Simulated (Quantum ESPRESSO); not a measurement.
# NdSb under changes of volume

One of the cells (31.825 Å³/atom); the others are scaled copies at fixed shape and fractional positions:

```
Nd Sb
1.0
     0.00000    3.16900    3.16900
     3.16900    0.00000    3.16900
     3.16900    3.16900    0.00000
Nd Sb
1 1
Direct
  0.00000 0.00000 0.00000
  0.50000 0.50000 0.50000
```

| Quantity | Value |
| --- | --- |
| Program | Quantum ESPRESSO 7.5 |
| Functional | PBEsol |
| Potentials or basis | SSSP 1.3 efficiency PBE |
| Cutoff | 748 eV |
| Density cutoff | 5987 eV |
| k mesh | 7 × 7 × 7 |
| Occupations | fermi-dirac, width 0.05 eV |
| Spin | collinear spin, ferromagnetic start |
| Starting moments | [3.0, 0.0] μB |

```csv
volume (Å³/atom),energy over the lowest point (meV/atom),pressure (GPa),moment (μB per cell)
29.915,12.88,2.8,3.06
30.552,4.03,1.5,3.07
31.188,0.00,0.4,3.08
31.825,0.44,-0.7,3.08
32.461,4.86,-1.6,3.09
33.098,?,?,?
33.734,23.94,-3.2,3.10
```

Q: What does the run at 33.098 Å³/atom give?

A: Energy over the lowest point 12.82 meV/atom; pressure -2.4 GPa; moment 3.09 μB per cell.

Worked out: A Birch-Murnaghan fit of order 3 (a polynomial in V^(-2/3)) to the other rows has its minimum at 31.44 Å³/atom with B0 = V·E''(V) = 52 GPa and B' = 4.3. It gives 12.80 meV/atom at 33.098 Å³/atom, against the run's 12.82, and -dE/dV = -2.4 GPa, against -2.4. A straight line through the other rows of the moment, of slope 0.0101 μB per Å³/atom, gives 3.10 μB, against the run's 3.09.

Energies are extrapolated to zero smearing.

Caveats: the potentials were made for another functional, which shifts forces and pressure; the magnetic or orbital state may not be the lowest; without U or exact exchange the f levels are misplaced, which can close gaps and shift moments and volumes.

Run times: 7 timed runs behind this (PBEsol single point; inputs of 2 atoms) took 80 s to 1.7 min of wall time each (median 89 s), on 2 MPI ranks of Arm Neoverse V2. Launch command: `OMP_NUM_THREADS=1 mpirun -n 2 pw.x -nk 2 -in pw.in > pw.out`. The hosts were shared with other jobs.
